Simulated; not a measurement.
**KHO: a single-point run**

Aim: the field gradients at the nuclei of KHO, from a sound single-point run.

Method: DFT, PBE, plane-wave PAW, default files, scalar-relativistic.

**1. The starting structure**

It takes space group P2_1/c (No. 14, monoclinic). The conventional cell has a = 11.155 Å, b = 7.449 Å, c = 14.970 Å, α = 90.00°, β = 113.95°, γ = 90.00°. H (site symmetry 1) has 1 O at 1.96 Å as nearest neighbours. Around O (site symmetry 1) lie 1 H at 1.96 Å.

As a file:

```cif
data_structure
_symmetry_space_group_name_H-M 'P 1'
_symmetry_Int_Tables_number 1
_cell_length_a 11.1551
_cell_length_b 7.4493
_cell_length_c 14.9702
_cell_angle_alpha 90.000
_cell_angle_beta 113.955
_cell_angle_gamma 90.000
_cell_volume 1136.84
loop_
_atom_site_label
_atom_site_type_symbol
_atom_site_fract_x
_atom_site_fract_y
_atom_site_fract_z
_atom_site_occupancy
K1 K 0.29500 0.74300 0.05900 1
K2 K 0.70500 0.24300 0.44100 1
K3 K 0.70500 0.25700 0.94100 1
K4 K 0.29500 0.75700 0.55900 1
H1 H 0.93100 0.86100 0.23700 1
H2 H 0.06900 0.36100 0.26300 1
H3 H 0.06900 0.13900 0.76300 1
H4 H 0.93100 0.63900 0.73700 1
O1 O 0.76600 0.73600 0.21100 1
O2 O 0.23400 0.23600 0.28900 1
O3 O 0.23400 0.26400 0.78900 1
O4 O 0.76600 0.76400 0.71100 1
```

**2. The run**

The input, input.yaml:

```yaml
crystal:
  lattice:
    - [11.15505317, 0.0, 0.0]
    - [0.0, 7.44930029, 0.0]
    - [-6.07807755, 0.0, 13.68080231]
  atoms:
    - { symbol: K, position: [0.295, 0.743, 0.059] }
    - { symbol: K, position: [0.705, 0.243, 0.441] }
    - { symbol: K, position: [0.705, 0.257, 0.941] }
    - { symbol: K, position: [0.295, 0.757, 0.559] }
    - { symbol: H, position: [0.931, 0.861, 0.237] }
    - { symbol: H, position: [0.069, 0.361, 0.263] }
    - { symbol: H, position: [0.069, 0.139, 0.763] }
    - { symbol: H, position: [0.931, 0.639, 0.737] }
    - { symbol: O, position: [0.766, 0.736, 0.211] }
    - { symbol: O, position: [0.234, 0.236, 0.289] }
    - { symbol: O, position: [0.234, 0.264, 0.789] }
    - { symbol: O, position: [0.766, 0.764, 0.711] }
kpoints:
  mp_grid: { grid: [4, 6, 3] }
scf:
  occupations: { method: fermi_dirac, width: 0.02 }
  max_iter: 100
hamiltonian:
  xc: pbe
  pseudopotentials: { kind: paw }
output:
  forces: true
  stress: true
  populations: true
  efg:
    quadrupole_moments_barn: { K: 0.0603, H: 0.00285783, O: -0.02558 }
    contact_densities: true
```

The run is started by

```console
> dft run input.yaml --threads 1 --pin off --max-ram 2560MiB --backend cpu --events-out ev --progress --plain --runs-dir out
```

What happens when this is run?

The program finished normally. It gives a largest force of 3.1 eV/Å, which is large; a structure far from rest gives such values too, whatever the setting.

A unit slip: numbers in bohr are taken as ångström. The shortest distance in the input is 1.96 Å, between atoms 7 (H) and 11 (O).

Remedy: divide the lengths by 1.8897.

Timing: of two timed runs behind this (inputs of 12 atoms), the shorter needed 7.6 s of wall time and the longer 66 s, on one thread of Intel Xeon 6975P-C (Granite Rapids). The hosts were shared, so the times are rough. The program was a development build.
